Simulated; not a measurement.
# YSb₂: what symmetry allows forces and stress to be

```yaml
crystal:
  lattice:
    - [1.91776, -3.01140, 0.00000]
    - [1.91776, 3.01140, 0.00000]
    - [0.00000, 0.00000, 7.54547]
  atoms:
    - { symbol: Y, position: [0.00000, 0.00000, 0.00000] }
    - { symbol: Sb, position: [0.50000, 0.00000, 0.63303] }
    - { symbol: Sb, position: [0.00000, 0.50000, 0.36697] }
```

Level of theory: DFT PBEsol, scalar-relativistic, plane waves, PAW.

Cutoff 420 eV; k points 14×14×6 on the computed 3-atom cell (Γ-centred); Gaussian smearing, width 0.10 eV; no spin polarisation.

This distorted cell has space group C222, with 4 operations.

Without a calculation: in which directions can each atom feel a force?

A force must be left unchanged by every operation that keeps its atom in place, so it lies in the space that those operations leave fixed. Atoms that the group maps onto each other feel forces of one size.
```json
{"atom": "Y1", "site symmetry": "222", "operations at the site": "4", "equivalent to atom": "1", "allowed force (Cartesian)": "none"}
{"atom": "Sb2", "site symmetry": "..2", "operations at the site": "2", "equivalent to atom": "2", "allowed force (Cartesian)": "along (0.00, 0.00, 1.00)"}
{"atom": "Sb3", "site symmetry": "..2", "operations at the site": "2", "equivalent to atom": "2", "allowed force (Cartesian)": "along (0.00, 0.00, 1.00)"}
```

That leaves 1 independent force component of 9. A relaxation in this cell that keeps the symmetry moves the atoms in these directions alone.

And the stress tensor?

It must be invariant under the point group, which leaves 3 independent components: yz, xz, xy vanish.

Do the computed values obey this?

Yes. Forces (eV/Å):
```
Y1   0.000  0.000  0.000
Sb2  0.000  0.000  2.142
Sb3  0.000  0.000 -2.142
```

Stress (GPa, compression positive, xx yy zz yz xz xy): 0.30 -0.32 -2.34 0.00 0.00 0.00. The program imposes the same operations on density, forces and stress, so this confirms the analysis and is no independent test of the calculation.

Timing: the PBEsol single point behind this (3 atoms in its input) took 41 s on one thread (processor not recorded). The command was `dft run input.yaml --threads 1 --pin off --max-ram 1331MiB --backend cpu --events-out ev --progress --plain --runs-dir out`. The program was a development build.
